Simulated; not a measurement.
## SiO$_{2}$: random displacements

Level of theory: DFT PBE, scalar-relativistic, plane waves, PAW. Settings: plane waves to 420 eV, k-mesh 6×6×4 (Γ-centred), Gaussian smearing 0.05 eV. No spin polarisation. Energies are free energies at this smearing, counted from the undisturbed cell; pressure is positive in compression.

The starting cell (relaxed at this level):

```xyz
9
Lattice="4.3460 -2.5090 0.0001 4.3460 2.5090 0.0001 0.0001 0.0000 5.5073" Properties=species:S:1:pos:R:3 pbc="T T T"
Si    2.0698   -1.1943    0.9179
Si    4.3461   -0.1188    2.7538
Si    6.6223   -1.1943    4.5896
O     3.6587    0.8267    3.8873
O     5.4597   -1.0721    3.4561
O     3.2324   -1.0721    2.0514
O     1.8011    0.2470    0.2160
O     5.0334    0.8267    1.6203
O     6.8910    0.2470    5.2916
```

After a displacement of all atoms with no net shift, the run gives ΔE = 262.6 meV/atom; stress (xx, yy, zz, yz, xz, xy; compression positive) (-4.20, 5.77, 1.72, 0.29, -5.74, 0.16) GPa; gap on the mesh 4.90 eV.

| atom | Fx (eV/Å) | Fy | Fz |
| --- | --- | --- | --- |
| Si1 | -2.204 | -0.323 | -1.876 |
| Si2 | 4.043 | -3.607 | -4.843 |
| Si3 | 0.788 | 7.380 | -6.885 |
| O4 | -0.798 | 2.027 | 2.108 |
| O5 | -1.230 | 1.650 | -0.822 |
| O6 | 0.635 | 1.453 | 0.459 |
| O7 | -1.979 | -7.734 | 7.650 |
| O8 | 1.432 | -1.738 | 1.361 |
| O9 | -0.685 | 0.892 | 2.848 |

Question: Which displacements (Å, in the unstrained cell) and strain were applied?

Answer:
```csv
atom,ux,uy,uz
Si1,0.06,-0.03,0.04
Si2,-0.08,0.03,0.15
Si3,0.04,-0.03,0.12
O4,-0.05,0.07,-0.06
O5,-0.03,-0.04,0.11
O6,0.00,-0.14,0.07
O7,0.09,-0.05,-0.17
O8,-0.14,0.14,-0.10
O9,0.10,0.06,-0.16
```
The cell is not strained.

Cost: 1 run of about 0.52 core-minutes, on Arm Neoverse V1 (shared hosts).